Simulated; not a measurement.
# ZrC (Fm-3m): a series of runs

One crystal, ZrC, is run at these levels: PBEsol; tasks: band structure, phonons, elastic constants, density of states.

All numbers are computed with an electronic-structure code; they aren't measurements. Logs are shortened: lines on timing, memory, paths and dates and some standing lists are left out, and cuts for length are marked.

### Step 1. Starting point

It takes space group Fm-3m (No. 225, cubic). The conventional cell has a = 4.730 Å, b = 4.730 Å, c = 4.730 Å, α = 90.00°, β = 90.00°, γ = 90.00°. Zr (site symmetry m-3m) has 6 C at 2.37 Å as nearest neighbours. Around C (site symmetry m-3m) lie 6 Zr at 2.37 Å.

### Step 2. Band structure, PBEsol, spin-orbit coupling, no magnetisation

input.yaml

```yaml
crystal:
  lattice:
    - [0.0, 2.365, 2.365]
    - [2.365, 0.0, 2.365]
    - [2.365, 2.365, 0.0]
  atoms:
    - { symbol: Zr, position: [0.5, 0.5, 0.5] }
    - { symbol: C, position: [0.0, 0.0, 0.0] }
hamiltonian:
  xc: pbesol
  pseudopotentials: { kind: paw_fr }
magnetization:
  noncollinear: true
  spin_orbit: true
kpoints:
  mp_grid: { grid: [10, 10, 10] }
  band_path:
    path:
      - [[0.0, 0.0, 0.0], [0.5, 0.0, 0.5], [0.5, 0.25, 0.75], [0.375, 0.375, 0.75], [0.0, 0.0, 0.0], [0.5, 0.5, 0.5], [0.625, 0.25, 0.625], [0.5, 0.25, 0.75], [0.5, 0.5, 0.5], [0.375, 0.375, 0.75]]
      - [[0.625, 0.25, 0.625], [0.5, 0.0, 0.5]]
    npoints: 14
scf:
  occupations: { method: fermi_dirac, width: 0.05 }
  n_extra_bands: 6
output:
  forces: true
  stress: true
  eigenvalues: true
  fatbands: false
  write_density: true
  write_potential: true
  elf: true
  volumetric_format: npy
```

Potentials or basis: built-in PAW.

Command:

```
dft run input.yaml --threads 2 --pin off --max-ram 5632MiB --backend cpu --events-out ev --progress --plain --runs-dir out
```

Standard output:

```text
Warning: RAYON_NUM_THREADS=2 ignored (pool sized by the plan → 2); use --threads N
scf.n_extra_bands = 6 over 16 filled bands (N_el = 16.0): the run solves 22 bands
Engine: dft, aarch64-unknown-linux-gnu
Pseudopotentials: kind: paw_fr
Pseudopotential: Zr, paw_fr, valence charge 12, recommended cutoff 420 eV (normal), Zr.paw#standard-fr
Pseudopotential: C, paw_fr, valence charge 4, recommended cutoff 420 eV (normal), C.paw#standard-fr
Functional definition: PBEsol
  exchange = pbesol_x
  correlation = pbesol_c
non-collinear run that drives no moment, with spin-orbit: no starting moment large enough to seed its density (crystal.atoms[].spin), no starting occupations that ask for one, no magnetisation constraint and no magnetic field, so the semilocal B_xc is pinned to zero
Crystal: 2 atoms, lattice volume = 26.456 Å³
Basis set: ecut = 420 eV, 531 PW (Γ), exchange–correlation on 48×48×48 points (8 copies of the dense FFT grid, shifted against one another)
Bands: 22, of which v1, the nominal top of the filled ones, is band 16 counted from 1 (15 counted from 0)
Symmetry: 48 space group operations + 48 with time reversal
Magnetic group: BNS 225.117 (UNI 1619), of the structure as read, at distance tolerance 3.0e-5 Å
k-points: 47 of 1000
Projection manifold: j_resolved (fully-relativistic pseudo-atomic orbitals)
Non-local potential: Zr, projectors of the file, l = 0: 3, l = 1: 4, l = 2: 4, l = 3: 4
Non-local potential: C, projectors of the file, l = 0: 2, l = 1: 4, l = 2: 2
PAW form: soft (Blöchl's): semilocal exchange-correlation on the pseudo side does not see the compensation charge
PAW frozen core: Zr, regenerated for the run's functional, and the local potential with it (the file was generated under x = pbe(κ = 0.804, μ = 0.2195149727645171), c = pbe(β = 0.06672455060314922))
PAW frozen core: C, regenerated for the run's functional, and the local potential with it (the file was generated under x = pbe(κ = 0.804, μ = 0.2195149727645171), c = pbe(β = 0.06672455060314922))
PAW one-centre angular grid: Zr, 590 points (default); XC on 64 Gauss nodes
PAW one-centre angular grid: C, 110 points (default); XC on 64 Gauss nodes
Initial density: superposition of atomic densities (chi_scale 0.1, normalization cell, long waves kept (reshape's long-wave potential 0.00 eV rms))
Initial wavefunctions: pseudopotential atomic-orbital guess
Functional: x = pbesol(κ = 0.804, μ = 0.12345679012345678), c = pbesol(β = 0.046)
SCF iter   1: F=—  HF=-4378.489898 eV  |F-HF|=—  |Δ(HF+E_count)|=         —  Δρ=7.69e-2  dr2=2.47e0  dr2_m=0.00e0 (ungated)  ethr=3.10e-3  |M|=0.00e0 ∫|m|=0.00e0 μB  |m|>n=0.0e0 m-floor=0.0e0 τ_xc=0.0e0  β_m=0.30  ⟨swp⟩=5.4  Hψ=2426  notcnv=0
preconditioner: auto → none  [insulator: Δε(μ)=0.173 eV  Ē_g=17.367 eV  σ=0.050 eV  W_gap=0.68  n_scr=8 (ndim 8)  ℏωp=27.0 eV  f_vac=0.000  D(μ)=0.13/eV (n_scr^D=0)  ε∞_Penn≈3.4]
SCF iter   2: F=—  HF=-4377.981713 eV  |F-HF|=—  |Δ(HF+E_count)|=   5.08e-1  Δρ=2.66e-2  dr2=9.24e-2  dr2_m=0.00e0 (ungated)  ethr=3.10e-3  |M|=0.00e0 ∫|m|=0.00e0 μB  |m|>n=0.0e0 m-floor=0.0e0 τ_xc=0.0e0  β_m=0.29  ⟨swp⟩=2.2  Hψ=1018  notcnv=0  defer=66
SCF iter   3: F=—  HF=-4377.977337 eV  |F-HF|=—  |Δ(HF+E_count)|=   4.38e-3  Δρ=1.66e-2  dr2=3.30e-2  dr2_m=0.00e0 (ungated)  ethr=5.78e-4  |M|=0.00e0 ∫|m|=0.00e0 μB  |m|>n=0.0e0 m-floor=0.0e0 τ_xc=0.0e0  β_m=0.60  ⟨swp⟩=2.1  Hψ=695  notcnv=0  defer=66
SCF iter   4: F=—  HF=-4377.982106 eV  |F-HF|=—  |Δ(HF+E_count)|=   4.77e-3  Δρ=1.44e-3  dr2=2.57e-4  dr2_m=0.00e0 (ungated)  ethr=2.06e-4  |M|=0.00e0 ∫|m|=0.00e0 μB  |m|>n=0.0e0 m-floor=0.0e0 τ_xc=0.0e0  β_m=0.57  ⟨swp⟩=2.0  Hψ=591  notcnv=0  defer=66
SCF iter   5: F=—  HF=-4377.982335 eV  |F-HF|=—  |Δ(HF+E_count)|=   2.30e-4  Δρ=4.91e-4  dr2=2.07e-5  dr2_m=0.00e0 (ungated)  ethr=1.61e-6  |M|=0.00e0 ∫|m|=0.00e0 μB  |m|>n=0.0e0 m-floor=0.0e0 τ_xc=0.0e0  β_m=0.79  ⟨swp⟩=2.8  Hψ=833  notcnv=0  defer=66
SCF iter   6: F=—  HF=-4377.982337 eV  |F-HF|=—  |Δ(HF+E_count)|=   1.88e-6  Δρ=1.43e-4  dr2=4.19e-6  dr2_m=0.00e0 (ungated)  ethr=1.29e-7  |M|=0.00e0 ∫|m|=0.00e0 μB  |m|>n=0.0e0 m-floor=0.0e0 τ_xc=0.0e0  β_m=0.67  ⟨swp⟩=2.0  Hψ=703  notcnv=0  defer=66
SCF iter   7: F=—  HF=-4377.982336 eV  |F-HF|=—  |Δ(HF+E_count)|=   1.73e-6  Δρ=4.40e-5  dr2=2.74e-7  dr2_m=0.00e0 (ungated)  ethr=2.62e-8  |M|=0.00e0 ∫|m|=0.00e0 μB  |m|>n=0.0e0 m-floor=0.0e0 τ_xc=0.0e0  β_m=0.78  ⟨swp⟩=3.0  Hψ=866  notcnv=0  defer=66
SCF iter   8: F=-4377.982336 eV  HF=-4377.982336 eV  |F-HF|=6.90e-10  |Δ(HF+E_count)|=   1.12e-7  Δρ=3.91e-6  dr2=1.54e-9  dr2_m=0.00e0 (ungated)  ethr=6.25e-10  |M|=0.00e0 ∫|m|=0.00e0 μB  |m|>n=0.0e0 m-floor=0.0e0 τ_xc=0.0e0  ⟨swp⟩=10.8  Hψ=3305  notcnv=0
SCF 1 converged in 8 iterations: F = -4377.982336 eV  dr2 = 1.54e-9
NSCF: frozen V_eff on 142 k-points
SCF converged after 8 iterations
Magnetization: |M| = 0.0000 μB,  M = (+0.0000, +0.0000, +0.0000) μB
Absolute magnetization: 0.0000 μB (∫|m|)
  site 0: m = (+0.0000, +0.0000, +0.0000) μB, |m| = 0.0000 μB  (R = 0.98 Å)
  site 1: m = (+0.0000, +0.0000, +0.0000) μB, |m| = 0.0000 μB  (R = 0.98 Å)
Free energy (F): -4377.982336 eV
Harris-Foulkes:  -4377.982336 eV  (|F-HF|=6.90e-10)
Internal energy: -4377.979726 eV  (E = F + TS)
E sigma→0 (E₀):  -4377.981031 eV
Entropy (-TS):   -0.002610 eV (-1.305 meV/atom)
Fermi energy:    14.438471 eV
--- Per-component energies (eV) ---
  E_band       = -55.320783
  E_kinetic    = 420.378434
  E_local      = -605.269973  (includes V_loc(G=0)·N_el)
  E_nonlocal   = 106.025561
  E_hartree    = 180.674894
  E_xc         = -209.197076
  E_vxc        = -251.043741  (∫ρ·V_xc dr)
  E_paw        = -2994.915352  (= ΣΔE_a)
  E_vpaw       = -86.760391  (= ΣTr[D̂ρ^β])
  E_aug_tail   = 0.000038  (compensation charges beyond the density's cutoff)
  E_ewald      = -1275.863827
  E_core_change = 0.187574  (= ΣΔE_core)
  E_smearing   = -0.002610  (= −TS)
  E_closure    = 0.000000  (closes the sum)
  Σ components = -4377.982336   (vs F -4377.982336, Δ=0.00e0)
--- Forces (eV/Å), atoms counted from 1 ---
  atom   1  Zr     0.00000000    -0.00000000    -0.00000000
  atom   2  C     -0.00000000     0.00000000    -0.00000000
  max |Σ_I F_I| component: 1.85e-29 eV/Å
--- Stress (GPa, compression-positive) ---
       -8.530950      -0.000000      -0.000000
        0.000000      -8.530950      -0.000000
       -0.000000      -0.000000      -8.530950
  P = ⅓ Tr σ = -8.5309 GPa (-85.309 kbar)
--- Band table (eV; the first three rows and the last of 47) ---
  k-point 0: bands = ["-33.6064", "-33.6064", "-12.5955", "-12.5955", "-10.7965", "-10.7965", "-10.7965", "-10.7965", "3.2088", "3.2088", "15.3328", "15.3328", "15.3933", "15.3933", "15.3933", "15.3933", "15.4553", "15.4553", "15.4553", "15.4553", "15.5281", "15.5281"]
  k-point 1: bands = ["-33.5974", "-33.5974", "-12.6242", "-12.6242", "-10.8581", "-10.8581", "-10.8042", "-10.8042", "3.4301", "3.4301", "14.0609", "14.0609", "14.3628", "14.3628", "14.3683", "14.3683", "15.8492", "15.8492", "15.8518", "15.8518", "16.2976", "16.2976"]
  k-point 2: bands = ["-33.5738", "-33.5738", "-12.7041", "-12.7041", "-11.0081", "-11.0081", "-10.8243", "-10.8243", "4.0398", "4.0398", "12.4826", "12.4826", "13.1880", "13.1880", "13.1997", "13.1997", "16.4878", "16.4878", "16.4893", "16.4893", "16.8513", "16.8513"]
  k-point 46: bands = ["-33.4801", "-33.4801", "-12.9696", "-12.9696", "-11.3223", "-11.3223", "-11.1612", "-11.1612", "5.0042", "5.0042", "12.0089", "12.0089", "12.0572", "12.0572", "12.1791", "12.1791", "16.7960", "16.7960", "18.4587", "18.4587", "19.9749", "19.9749"]
```

Wall time 6.6 s (2 threads of Arm Neoverse V2, shared host); peak memory 0.37 GiB.

What came out:

```
Free energy            : -4377.9823 eV
Pressure               : -8.5 GPa
Band gap on the k mesh : none (metal or under the smearing width)
```

Levels at the corners of the path, in eV from the Fermi level:
```csv
point,band 14,band 15,band 16,band 17,band 18,band 19
Γ,0.95,0.95,0.95,1.02,1.02,1.02
X,-1.76,-0.02,-0.02,0.10,0.10,4.35
W,-2.43,-2.29,-2.29,3.20,3.20,3.22
K,-2.31,-1.55,-1.55,1.45,1.45,4.76
Γ,0.95,0.95,0.95,1.02,1.02,1.02
L,-2.90,-2.88,-2.88,4.38,4.38,4.39
U,-2.31,-1.55,-1.55,1.45,1.45,4.76
W,-2.43,-2.29,-2.29,3.20,3.20,3.22
L,-2.90,-2.88,-2.88,4.38,4.38,4.39
K,-2.31,-1.55,-1.55,1.45,1.45,4.76
U,-2.31,-1.55,-1.55,1.45,1.45,4.76
X,-1.76,-0.02,-0.02,0.10,0.10,4.35
```

Caveat: the PAW data sets come from PBE, with cores solved anew for the run's functional, which leaves a small shift of forces and pressure.

(Continued in part 2 of 2.)
